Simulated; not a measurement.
CuS: field gradients at two levels of theory

Cell: a computed structure from the Materials Project (it need not be an observed phase) whose atoms were relaxed with PBE, the cell held.

```
Cu S
1.0
     1.87706   -3.27556    0.00000
     1.87706    3.27556    0.00000
     0.00000    0.00000   16.29291
Cu S
6 6
Direct
  0.65870 0.34130 0.60835
  0.34130 0.65870 0.10835
  0.65870 0.34130 0.89165
  0.60630 0.39370 0.25000
  0.34130 0.65870 0.39165
  0.39370 0.60630 0.75000
  0.99330 0.00670 0.56478
  0.72436 0.27564 0.75000
  0.00670 0.99330 0.06478
  0.27564 0.72436 0.25000
  0.99330 0.00670 0.93522
  0.00670 0.99330 0.43522
```

Atoms are numbered from 1 in the order listed; like atoms form one site, named after its first atom.

First run. Computed with an electronic-structure code: DFT, PBE, plane waves and PAW, scalar-relativistic, collinear spin, 420 eV cutoff, Γ-centred 14×14×3 k-points, Fermi–Dirac smearing 0.05 eV. Start moments as typed (μB): 1 on each Cu, none on the rest.

| site | atom | V_zz (10²¹ V/m²) | η |
| --- | --- | --- | --- |
| Cu1 | 1 | 0.68 | 0.30 |
| Cu4 | 4 | 4.41 | 0.18 |
| S7 | 7 | 19.39 | 0.04 |
| S8 | 8 | -1.01 | 0.96 |

Second run. The same atoms and settings, except that the functional is LDA.

(1) What does the second run give?

Answers

(1) 

```json
{"site": "Cu1", "atom": "1", "V_zz": "0.63", "η": "0.24", "change of V_zz": "-0.05"}
{"site": "Cu4", "atom": "4", "V_zz": "4.30", "η": "0.19", "change of V_zz": "-0.11"}
{"site": "S7", "atom": "7", "V_zz": "19.03", "η": "0.04", "change of V_zz": "-0.36"}
{"site": "S8", "atom": "8", "V_zz": "1.03", "η": "1.00", "change of V_zz": "–"}
```

The largest change of V_zz along a kept axis is on S7, from 19.39 to 19.03. In per cent, |V_zz| changes by -3 on Cu, -2 on S (all sites that start above 2). On S8 the largest principal value lies along another axis in the second run, so the two V_zz can't be compared directly.

The run finds no gap above 0.1 eV (a metal, or nearly one), so the gradients can move by 10 % or more with the k-mesh. The start moments die out, and the run ends without spin.
For the second run: At this cell the LDA pressure is -6 GPa, so with LDA the cell would shrink if it were relaxed.

Of two timed runs behind this (inputs of 12 atoms), the shorter needed 55 s of wall time and the longer 4.1 min, on 4 threads of Intel Xeon 6975P-C (Granite Rapids). Launch command: `dft run input.yaml --threads 4 --pin off --max-ram 10240MiB --backend cpu --events-out ev --progress --plain --runs-dir out`. The hosts were shared, and the program was a development build.
